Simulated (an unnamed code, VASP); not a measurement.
# One calculation of MnO2 (Pyrolusite), two programs

```
Mn O
1.0
     4.39830    0.00000    0.00000
     0.00000    4.39830    0.00000
     0.00000    0.00000    2.87300
Mn O
2 4
Direct
  0.00000 0.00000 0.00000
  0.50000 0.50000 0.50000
  0.30515 0.30515 0.00000
  0.19485 0.80515 0.50000
  0.69485 0.69485 0.00000
  0.80515 0.19485 0.50000
```

Alike in both runs: task single point; functional PBE; k mesh 6 × 6 × 10; occupations fermi-dirac, width 0.05 eV; no spin polarisation.

|  | VASP | unnamed code |
| --- | --- | --- |
| version | VASP 6.6.1 | unnamed code |
| potentials or method | VASP PAW PBE potentials, release 64 (Mn_pv, O) | PAW plane waves |
| plane-wave cutoff (eV) | 520 | 420 |
| valence electrons in the cell | 50 | 54 |

```tsv
	VASP	unnamed code	unnamed code less VASP
pressure (GPa)	-5.1	-6.0	-0.91
largest component of the traceless stress (GPa)	3.94	4.21	+0.266
rms of the force components (eV/Å)	0.133	0.123	-0.0098
```

Atom by atom the forces differ by 0.010 eV/Å (rms over components). The two sets of potentials don't hold the same shells in valence.

Caveats: the run has no spin polarisation; semilocal functionals often make such compounds metallic where correlation or magnetic order opens a gap, which also shifts bond lengths. Spin polarisation is off, so any magnetic state and its effect on volume and gap are missing.

Cost of the runs:

|  | VASP | unnamed code |
| --- | --- | --- |
| wall time | not given | 3.8 s |
| run on | 1 core | 2 threads |
| processor | Intel Xeon Platinum 8481C (Sapphire Rapids) | Intel Xeon Platinum 8375C (Ice Lake) |
| launch command | `mpirun -np 1 vasp_std > vasp.out` | `dft run input.yaml --threads 2 --pin off --max-ram 5632MiB --backend cpu --events-out ev --progress --plain --runs-dir out` |

Each time is that of a single run on a shared host, so it is rough. A time includes anything else that the run computed. The unnamed code was a development build.
